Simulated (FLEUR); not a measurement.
# SnS2 (Berndtite-2T) (P-3m1) in FLEUR: a series of runs

The runs below take SnS2 (Berndtite-2T) through equation of state, with PBE.

Program: FLEUR MaX-R8.1 (patched build s14). These are calculated values, not measurements. Logs are shortened: lines on timing, memory, paths and dates and some standing lists are left out, and cuts for length are marked.

## Step 1: The structure

The structure is trigonal, space group P-3m1 (No. 164). The conventional cell has a = 3.639 Å, b = 3.639 Å, c = 5.868 Å, α = 90.00°, β = 90.00°, γ = 120.00°. Sn (site symmetry -3m) is surrounded by 6 S at 2.56 Å. S (site symmetry 3m) has 3 Sn at 2.56 Å as nearest neighbours.

## Step 2: Equation of state, PBE, 21.09 Å³/atom (volume scaled by 0.94)

The input, inp.xml:

```xml
<?xml version="1.0" encoding="UTF-8" standalone="no"?>
<fleurInput fleurInputVersion="0.39">
   <comment>
      SnS2                                                                                                
   </comment>
   <calculationSetup>
      <cutoffs Kmax="4.19" Gmax="13.0" GmaxXC="13.0" numbands="0"/>
      <scfLoop itmax="60" minDistance="0.00001" maxIterBroyd="15" imix="Anderson" alpha="0.05" precondParam="0.0" spinf="2.0"/>
      <coreElectrons ctail="T" frcor="F" kcrel="0" coretail_lmax="0"/>
      <xcFunctional name="pbe" relativisticCorrections="F"/>
      <magnetism jspins="1"/>
      <soc l_soc="F" theta="0.0" phi="0.0" spav="F"/>
      <expertModes spex="0" secvar="F"/>
      <geometryOptimization l_f="F" forcealpha="1.0" forcemix="BFGS" epsdisp="0.0005" epsforce="0.0002"/>
      <ldaU l_linMix="F" mixParam="0.05" spinf="1.0"/>
   </calculationSetup>
   <cell>
      <bzIntegration valenceElectrons="34.0" mode="hist" fermiSmearingEnergy="0.00183747">
         <kPointListSelection listName="default-1"/>
         <!-- k-points included here -->
         <xi:include xmlns:xi="http://www.w3.org/2001/XInclude" href="kpts.xml"> </xi:include>
      </bzIntegration>
      <!-- symmetry operations included here -->
      <xi:include xmlns:xi="http://www.w3.org/2001/XInclude" href="sym.xml"> </xi:include>
      <bulkLattice scale="0.9795861087">
         <bravaisMatrix>
            <row-1>    6.8767133674193994     0.0000000000000000     0.0000000000000000</row-1>
            <row-2>   -3.4383566837096997     5.9554084707829533     0.0000000000000000</row-2>
            <row-3>    0.0000000000000000     0.0000000000000000    11.0889128991528008</row-3>
         </bravaisMatrix>
      </bulkLattice>
   </cell>
   <atomSpecies>
      <species name="Tin (Sn)" element="Sn" atomicNumber="50">
         <mtSphere radius="2.37" gridPoints="811" logIncrement="0.016"/>
         <atomicCutoffs lmax="10" lnonsphr="8"/>
         <electronConfig flipSpins="F">
            <coreConfig>(1s1/2) (2s1/2) (2p1/2) (2p3/2) (3s1/2) (3p1/2) (3p3/2) (3d3/2) (3d5/2)</coreConfig>
            <valenceConfig>(4s1/2) (4p1/2) (4p3/2) (5s1/2) (4d3/2) (4d5/2) (5p1/2) (5p3/2)</valenceConfig>
            <stateOccupation state="(5p1/2)" spinUp="0.333333" spinDown="0.333333"/>
            <stateOccupation state="(5p3/2)" spinUp="0.666667" spinDown="0.666667"/>
         </electronConfig>
         <energyParameters s="5" p="5" d="4" f="4"/>
         <lo type="SCLO" l="0" n="4" eDeriv="0"/>
         <lo type="SCLO" l="1" n="4" eDeriv="0"/>
         <lo type="SCLO" l="1" n="4" eDeriv="1"/>
         <lo type="SCLO" l="2" n="4" eDeriv="2"/>
         <lo type="SCLO" l="3" n="4" eDeriv="2"/>
      </species>
      <species name="Sulfur (S)" element="S" atomicNumber="16">
         <mtSphere radius="1.98" gridPoints="675" logIncrement="0.017"/>
         <atomicCutoffs lmax="8" lnonsphr="6"/>
         <electronConfig flipSpins="F">
            <coreConfig>(1s1/2) (2s1/2) (2p1/2) (2p3/2)</coreConfig>
            <valenceConfig>(3s1/2) (3p1/2) (3p3/2)</valenceConfig>
            <stateOccupation state="(3p1/2)" spinUp="0.666667" spinDown="0.666667"/>
            <stateOccupation state="(3p3/2)" spinUp="1.333333" spinDown="1.333333"/>
         </electronConfig>
         <energyParameters s="3" p="3" d="3" f="4"/>
         <lo type="SCLO" l="0" n="3" eDeriv="2"/>
         <lo type="SCLO" l="1" n="3" eDeriv="2"/>
         <lo type="SCLO" l="2" n="3" eDeriv="2"/>
         <lo type="SCLO" l="3" n="4" eDeriv="2"/>
      </species>
   </atomSpecies>
   <atomGroups>
      <atomGroup species="Tin (Sn)">
         <relPos label="                   1">.0000000000 .0000000000 .0000000000</relPos>
         <force calculate="T" relaxXYZ="TTT"/>
      </atomGroup>
      <atomGroup species="Sulfur (S)">
         <relPos label="                   2">-1.000/3.000 1.000/3.000 -1.000/4.000</relPos>
         <relPos label="                   3">1.000/3.000 -1.000/3.000 1.000/4.000</relPos>
         <force calculate="T" relaxXYZ="TTT"/>
      </atomGroup>
   </atomGroups>
   <output dos="F" band="F" slice="F">
      <checks vchk="F" cdinf="F"/>
      <bandDOS minEnergy="-.5*Htr" maxEnergy="0.5*Htr" sigma="0.015" storeEVData="T"/>
      <vacuumDOS vacdos="F" integ="F" star="F" nstars="0" locx1="0.0" locy1="0.0" locx2="0.0" locy2="0.0" nstm="0" tworkf="0.0"/>
      <unfoldingBand unfoldBand="F" supercellX="1" supercellY="1" supercellZ="1"/>
      <plotting iplot="0" polar="F">
         <plot TwoD="T" vec1="  1.0  0.0  0.0" vec2="  0.0  1.0  0.0" vec3="  0.0  0.0  1.0" zero="  0.0  0.0  0.0" file="plot"/>
      </plotting>
      <chargeDensitySlicing numkpt="0" minEigenval="0.0" maxEigenval="0.0" nnne="0" pallst="F"/>
      <specialOutput eonly="F"/>
      <magneticCircularDichroism mcd="F" energyLo="-10.0" energyUp="0.0"/>
   </output>
  <!-- We include the file relax.xml here to enable relaxations (see documentation) -->
  <xi:include xmlns:xi="http://www.w3.org/2001/XInclude" href="relax.xml"> <xi:fallback/> </xi:include>
</fleurInput>
```

Potentials or basis: all-electron, FLAPW.

The run is started by

```console
> inpgen -f crystal.txt -profile fastHighL
> # inp.xml edited to the form shown
> fleur
```

Standard output:

```text
Welcome to FLEUR        (www.flapw.de)
      MaX-Release 8.1          (www.max-centre.eu)

 ========== k-point set info ==========
 Selected k-point list: default-1
 k-point list type: mesh
 8 x 8 x 5
 Number of k points: 40

 ------------Calculation Setup---------------------------
 Number of OMP-threads    :            1
 Number of basis functions:          654
 Approximate size of matrices (H+S) per k-point:         0.006 GB
 --------------------------------------------------------
 Iteration:     1   Distance:       8.58795957 me/bohr^3
 Iteration:     2   Distance:       7.85744961 me/bohr^3
 Iteration:     3   Distance:       3.50867747 me/bohr^3
 Iteration:     4   Distance:       1.21395452 me/bohr^3
 Iteration:     5   Distance:       1.07039914 me/bohr^3
 Iteration:     6   Distance:       0.30482997 me/bohr^3
 Iteration:     7   Distance:       0.16406703 me/bohr^3
 Iteration:     8   Distance:       0.09627206 me/bohr^3
 Iteration:     9   Distance:       0.01336430 me/bohr^3
 Iteration:    10   Distance:       0.01178150 me/bohr^3
 Iteration:    11   Distance:       0.00166645 me/bohr^3
 Iteration:    12   Distance:       0.00082177 me/bohr^3
 Iteration:    13   Distance:       0.00015532 me/bohr^3
 Iteration:    14   Distance:       0.00002431 me/bohr^3
 Iteration:    15   Distance:       0.00001894 me/bohr^3
 Iteration:    16   Distance:       0.00001763 me/bohr^3
 Iteration:    17   Distance:       0.00000694 me/bohr^3

 ********************************************************************
 Run finished successfully
 Stop message:
   all done
 ********************************************************************
```

out.xml (last iteration):

```text
<iteration numberForCurrentRun="   17" overallNumber="   17">
         <energyParameters units="Htr">
            <atomicEP atomType="1" spin="1" branch="5s" branchLowest="-4.52" branchHighest="1.07" value="-0.1023547010"/>
            <atomicEP atomType="1" spin="1" branch="5p" branchLowest="-2.89" branchHighest="1.81" value="0.0865036418"/>
            <atomicEP atomType="1" spin="1" branch="4d" branchLowest="-16.98" branchHighest="-0.48" value="-0.5397952922"/>
            <atomicEP atomType="1" spin="1" branch="4f" branchLowest="-9.99" branchHighest="1.97" value="0.4188608740"/>
            <loAtomicEP atomType="1" spin="1" branch="4s" branchLowest="-30.63" branchHighest="-4.52" value="-4.5194724400"/>
            <loAtomicEP atomType="1" spin="1" branch="4p" branchLowest="-25.25" branchHighest="-2.89" value="-2.8971369868"/>
            <loAtomicEP atomType="1" spin="1" branch="4p" branchLowest="-25.25" branchHighest="-2.89" value="-2.8971369868"/>
            <loAtomicEP atomType="1" spin="1" branch="4d" branchLowest="-16.98" branchHighest="-0.48" value="-0.5549327493"/>
            <loAtomicEP atomType="1" spin="1" branch="4f" branchLowest="-9.99" branchHighest="1.97" value="0.4188585622"/>
            <atomicEP atomType="2" spin="1" branch="3s" branchLowest="-7.30" branchHighest="0.72" value="-0.2755411284"/>
            <atomicEP atomType="2" spin="1" branch="3p" branchLowest="-5.27" branchHighest="1.30" value="0.0110769051"/>
            <atomicEP atomType="2" spin="1" branch="3d" branchLowest="-9.99" branchHighest="1.95" value="0.2541939759"/>
            <atomicEP atomType="2" spin="1" branch="4f" branchLowest="-9.99" branchHighest="4.62" value="0.4233488043"/>
            <loAtomicEP atomType="2" spin="1" branch="3s" branchLowest="-7.30" branchHighest="0.72" value="-0.2755411284"/>
            <loAtomicEP atomType="2" spin="1" branch="3p" branchLowest="-5.27" branchHighest="1.30" value="0.0106083780"/>
            <loAtomicEP atomType="2" spin="1" branch="3d" branchLowest="-9.99" branchHighest="1.95" value="0.2541900270"/>
            <loAtomicEP atomType="2" spin="1" branch="4f" branchLowest="-9.99" branchHighest="4.62" value="0.4233475939"/>
         </energyParameters>
         <eigenvalues>
            <eigenvaluesAt spin="1" ikpt="1" k_x="0.00000000" k_y="0.00000000" k_z="0.00000000">
                      -4.5194677006       -2.8949530063       -2.8949530063       -2.8946251606       -0.5564038876
                      -0.5564038876       -0.5542276906       -0.5528956338       -0.5528956338       -0.3118602305
                      -0.2257236757        0.0014370718        0.1902066361        0.1902066361        0.2018320643
                       0.2018320643        0.2169213663        0.3047745827        0.3527360194        0.4213241791
                       0.4213241791        0.5448189339        0.5664628306        0.5664628306        0.6289164964
                       0.6296262883        0.6296262883
            </eigenvaluesAt>
            <eigenvaluesAt spin="1" ikpt="2" k_x="0.00000000" k_y="0.00000000" k_z="0.20000000">
                      -4.5194676795       -2.8949528956       -2.8949528956       -2.8946247059       -0.5564026727
                      -0.5564026727       -0.5542148119       -0.5528941439       -0.5528941439       -0.3097292042
                      -0.2311019472        0.0150373731        0.1886777691        0.1887273720        0.1887273720
                       0.2040538536        0.2040538536        0.3234848105        0.3544167223        0.4174089078
                       0.4174089078        0.5463392525        0.5572502556        0.5572502556        0.6027876598
                       0.6445982970        0.6445982970
            </eigenvaluesAt>
            <eigenvaluesAt spin="1" ikpt="3" k_x="0.00000000" k_y="0.00000000" k_z="0.40000000">
                      -4.5194676920       -2.8949530372       -2.8949530372       -2.8946241915       -0.5564051966
[... 3 lines left out ...]
                       0.4114763825        0.5444942671        0.5459000121        0.5459000122        0.5857354943
                       0.6748768409        0.6807478690
            </eigenvaluesAt>
            <eigenvaluesAt spin="1" ikpt="4" k_x="0.00000000" k_y="0.12500000" k_z="0.00000000">
                      -4.5194674795       -2.8949579422       -2.8949542985       -2.8946236922       -0.5569049694
                      -0.5559784607       -0.5538726383       -0.5531842090       -0.5528545975       -0.3048201928
                      -0.2204737178        0.0040806596        0.1391724655        0.1690315229        0.1775061138
                       0.2102479680        0.2161078149        0.3331274076        0.3801833796        0.4144755011
                       0.4343503464        0.5230543331        0.5541677493        0.5721724974        0.5825262425
                       0.6163320997        0.6174391466
            </eigenvaluesAt>
         </eigenvalues>
         <bandgap value="1.6047027907" units="eV"/>
         <sumValenceSingleParticleEnergies value="-31.5353839866" units="Htr"/>
         <FermiEnergy value="0.2169213663" units="Htr"/>
         <valenceDensity>
            <mtCharges spin="1">
               <mtCharge atomType="1" total="19.5820859" s="2.8020365" p="6.7568595" d="9.9705801" f="0.0448149"/>
               <mtCharge atomType="2" total="3.8636964" s="1.3861048" p="2.4381072" d="0.0366947" f="0.0022942"/>
            </mtCharges>
            <spinDependentCharge spin="1" total="34.0000000" interstitial="6.6905214" mtSpheres="27.3094786"/>
            <totalCharge value="34.0000000000"/>
         </valenceDensity>
         <coreStates atomType="     1" atomicNumber=" 50" spin="1" kinEnergy="   6224.0985811815" eigValSum="  -3698.9690675997" lostElectrons=" 0.000000">
            <state n="1" l="0" j="0.5" energy="-1065.1702570247" weight="1.0000000000"/>
            <state n="2" l="0" j="0.5" energy="-160.4155356651" weight="1.0000000000"/>
            <state n="2" l="1" j="0.5" energy="-149.8116165115" weight="1.0000000000"/>
            <state n="2" l="1" j="1.5" energy="-141.3353618560" weight="2.0000000000"/>
            <state n="3" l="0" j="0.5" energy="-30.6342271147" weight="1.0000000000"/>
            <state n="3" l="1" j="0.5" energy="-26.3275301886" weight="1.0000000000"/>
            <state n="3" l="1" j="1.5" energy="-24.7797211007" weight="2.0000000000"/>
            <state n="3" l="2" j="1.5" energy="-17.1707288900" weight="2.0000000000"/>
            <state n="3" l="2" j="2.5" energy="-16.8512478673" weight="3.0000000000"/>
         </coreStates>
         <coreStates atomType="     2" atomicNumber=" 16" spin="1" kinEnergy="    387.5615539052" eigValSum="   -222.0342694594" lostElectrons=" 0.000304">
            <state n="1" l="0" j="0.5" energy="-87.9182080231" weight="1.0000000000"/>
            <state n="2" l="0" j="0.5" energy="-7.2968466003" weight="1.0000000000"/>
            <state n="2" l="1" j="0.5" energy="-5.2982611775" weight="1.0000000000"/>
            <state n="2" l="1" j="1.5" energy="-5.2519094644" weight="2.0000000000"/>
         </coreStates>
         <allElectronCharges>
            <spinDependentCharge spin="1" total="82.0000000" interstitial="6.6911285" mtSpheres="75.3088715"/>
            <totalCharge value="81.9999999942"/>
         </allElectronCharges>
         <totalEnergy                                    value="    -6977.5138606509" units="Htr">
            <sumOfEigenvalues                            value="    -4174.5729905051">
               <coreElectrons value="-4143.0376065185"/>
               <valenceElectrons value="-31.5353839866"/>
            </sumOfEigenvalues>
            <densityCoulombPotentialIntegral value="-11199.9910246587"/>
            <densityEffectivePotentialIntegral value="-11482.2609673196"/>
            <chargeDenXCDenIntegral value="-216.7811783384"/>
            <FockExchangeEnergyValence value="0.0000000000"/>
            <FockExchangeEnergyCore value="0.0000000000"/>
            <atomTypeDependentContributions atomType="1">
               <electronNucleiInteractionDifferentMTs value="7480.9516556276"/>
               <MadelungTerm value="-27.9873943360"/>
            </atomTypeDependentContributions>
            <atomTypeDependentContributions atomType="2">
               <electronNucleiInteractionDifferentMTs value="940.0604930277"/>
               <MadelungTerm value="-19.4256038064"/>
            </atomTypeDependentContributions>
            <tkbTimesEntropy value="0.0000000000"/>
            <freeEnergy value="-6977.5138606509"/>
            <extrapolationTo0K value="-6977.5138606509"/>
         </totalEnergy>
         <densityConvergence units="me/bohr^3">
            <chargeDensity spin="1" distance="0.0000069408"/>
         </densityConvergence>
      </iteration>
```

It took 60 s on 1 thread of Intel Xeon 6975P-C (Granite Rapids), shared host; peak memory 0.07 GiB.

What came out:

```yaml
Free_energy: -189867.8247 eV
Band_gap_on_the_k_mesh: 1.60 eV, indirect (least direct gap 2.10 eV)
Valence_electrons_inside_the_program's_atomic_spheres: Sn 19.58; S 3.86 (radii Sn 2.37, S 1.98 bohr)
```

Caveat: spin-orbit coupling is left out, which moves the levels of the heavy elements; an odd mesh through Γ misses points on the zone boundary, where band edges often lie; this functional lacks dispersion, which binds the layers, so the pressure and a relaxed spacing across them are unreliable.

## Step 3: Equation of state, PBE, 21.53 Å³/atom (volume scaled by 0.96)

inp.xml, as its differences from that of step 2:

```diff
@@ -24,3 +24,3 @@
       <xi:include xmlns:xi="http://www.w3.org/2001/XInclude" href="sym.xml"> </xi:include>
-      <bulkLattice scale="0.9795861087">
+      <bulkLattice scale="0.9864848297">
          <bravaisMatrix>
```

Potentials or basis: all-electron, FLAPW.

The run is started by

```console
> inpgen -f crystal.txt -profile fastHighL
> # inp.xml edited to the form shown
> fleur
```

Run time: 52 s. Hardware: 1 thread of Intel Xeon 6975P-C (Granite Rapids), shared host; peak memory 0.07 GiB.

The run converged. Its results:

```yaml
Free_energy: -189867.9051 eV
Band_gap_on_the_k_mesh: 1.56 eV, indirect (least direct gap 2.05 eV)
Valence_electrons_inside_the_program's_atomic_spheres: Sn 19.56; S 3.85 (radii Sn 2.37, S 1.98 bohr)
```

Caveat: spin-orbit coupling is left out, which moves the levels of the heavy elements; an odd mesh through Γ misses points on the zone boundary, where band edges often lie; this functional lacks dispersion, which binds the layers, so the pressure and a relaxed spacing across them are unreliable.

## Step 4: Equation of state, PBE, 21.98 Å³/atom (volume scaled by 0.98)

inp.xml, as its differences from that of step 3:

```diff
@@ -24,3 +24,3 @@
       <xi:include xmlns:xi="http://www.w3.org/2001/XInclude" href="sym.xml"> </xi:include>
-      <bulkLattice scale="0.9864848297">
+      <bulkLattice scale="0.9932883884">
          <bravaisMatrix>
```

The run is started by

```console
> inpgen -f crystal.txt -profile fastHighL
> # inp.xml edited to the form shown
> fleur
```

It took 56 s on 1 thread of Intel Xeon 6975P-C (Granite Rapids), shared host; peak memory 0.07 GiB.

It converged, with:

```yaml
Free_energy: -189867.9663 eV
Band_gap_on_the_k_mesh: 1.51 eV, indirect (least direct gap 2.00 eV)
Valence_electrons_inside_the_program's_atomic_spheres: Sn 19.53; S 3.84 (radii Sn 2.37, S 1.98 bohr)
```

Caveat: spin-orbit coupling is left out, which moves the levels of the heavy elements; an odd mesh through Γ misses points on the zone boundary, where band edges often lie; this functional lacks dispersion, which binds the layers, so the pressure and a relaxed spacing across them are unreliable.

## Step 5: Equation of state, PBE, 22.43 Å³/atom

inp.xml, as its differences from that of step 4:

```diff
@@ -24,3 +24,3 @@
       <xi:include xmlns:xi="http://www.w3.org/2001/XInclude" href="sym.xml"> </xi:include>
-      <bulkLattice scale="0.9932883884">
+      <bulkLattice scale="1.0000000000">
          <bravaisMatrix>
```

The run is started by

```console
> inpgen -f crystal.txt -profile fastHighL
> # inp.xml edited to the form shown
> fleur
```

Run time: 51 s. Hardware: 1 thread of Intel Xeon 6975P-C (Granite Rapids), shared host; peak memory 0.07 GiB.

Results (log left out):

| Item | Value |
| --- | --- |
| Free energy | -189868.0104 eV |
| Band gap on the k mesh | 1.46 eV, indirect (least direct gap 1.95 eV) |
| Valence electrons inside the program's atomic spheres | Sn 19.51; S 3.82 (radii Sn 2.37, S 1.98 bohr) |

Caveat: spin-orbit coupling is left out, which moves the levels of the heavy elements; an odd mesh through Γ misses points on the zone boundary, where band edges often lie; this functional lacks dispersion, which binds the layers, so the pressure and a relaxed spacing across them are unreliable.

## Step 6: Equation of state, PBE, 22.88 Å³/atom (volume scaled by 1.02)

inp.xml, as its differences from that of step 5:

```diff
@@ -24,3 +24,3 @@
       <xi:include xmlns:xi="http://www.w3.org/2001/XInclude" href="sym.xml"> </xi:include>
-      <bulkLattice scale="1.0000000000">
+      <bulkLattice scale="1.0066227096">
          <bravaisMatrix>
```

Potentials or basis: all-electron, FLAPW.

The run is started by

```console
> inpgen -f crystal.txt -profile fastHighL
> # inp.xml edited to the form shown
> fleur
```

Wall time 85 s (1 thread of Intel Xeon 6975P-C (Granite Rapids), shared host); peak memory 0.07 GiB.

Results (log left out):

* Free energy: -189868.0390 eV
* Band gap on the k mesh: 1.42 eV, indirect (least direct gap 1.86 eV)
* Valence electrons inside the program's atomic spheres: Sn 19.49; S 3.81 (radii Sn 2.37, S 1.98 bohr)

Caveat: spin-orbit coupling is left out, which moves the levels of the heavy elements; an odd mesh through Γ misses points on the zone boundary, where band edges often lie; this functional lacks dispersion, which binds the layers, so the pressure and a relaxed spacing across them are unreliable.

(Continued in part 2 of 2.)
